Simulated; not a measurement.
Space group Pm-3m (No. 221). a = 3.515 Å, b = 3.515 Å, c = 3.515 Å, α = 90.00°, β = 90.00°, γ = 90.00°
```json
{"atom": "Li", "site": "1b", "symmetry": "m-3m", "x": "0.5000", "y": "0.5000", "z": "0.5000"}
{"atom": "Pb", "site": "1a", "symmetry": "m-3m", "x": "0.0000", "y": "0.0000", "z": "0.0000"}
```

Equation of state of this LiPb structure (not necessarily the ground state), with shape and atoms relaxed at each volume where symmetry leaves them free. It has no gap at any of these volumes. All numbers below come from DFT PBEsol, scalar-relativistic, plane waves, PAW.

Settings: cutoff 420 eV, Γ-centred mesh 12×12×12 on the computed 2-atom cell, Gaussian smearing of 0.10 eV; no spin polarisation.

```json
{"V (Å³/atom)": "19.110", "E − E(largest V) (meV/atom)": "23.59", "P (GPa)": "6.11"}
{"V (Å³/atom)": "19.762", "E − E(largest V) (meV/atom)": "2.64", "P (GPa)": "4.21"}
{"V (Å³/atom)": "20.413", "E − E(largest V) (meV/atom)": "-11.11", "P (GPa)": "2.58"}
{"V (Å³/atom)": "21.065", "E − E(largest V) (meV/atom)": "-18.67", "P (GPa)": "1.18"}
{"V (Å³/atom)": "21.716", "E − E(largest V) (meV/atom)": "-20.95", "P (GPa)": "0.00"}
{"V (Å³/atom)": "22.368", "E − E(largest V) (meV/atom)": "-18.77", "P (GPa)": "-1.01"}
{"V (Å³/atom)": "23.019", "E − E(largest V) (meV/atom)": "-12.82", "P (GPa)": "-1.86"}
{"V (Å³/atom)": "23.888", "E − E(largest V) (meV/atom)": "0.00", "P (GPa)": "-2.81"}
```

Question: Fit a third-order Birch–Murnaghan equation to E(V).

Answer: V0 = 21.71 Å³/atom, B0 = 36 GPa, B0' = 4.4.

Spin-orbit coupling is left out, which matters for the bands of heavy elements.

Wall-clock times with 2 atoms in the input, where recorded: PBEsol cell relaxation, 1.6 s on 4 threads of AMD EPYC 9R45 (Zen 5); PBEsol single point (4 runs), 2.7 to 2.9 s each on one thread of Arm Neoverse V1. Launch command of the longest: `dft run input.yaml --threads 1 --pin off --max-ram 2560MiB --backend cpu --events-out ev --progress --plain --runs-dir out`. Each time covers all that its run computed. The hosts were shared with other jobs. The program was a development build.
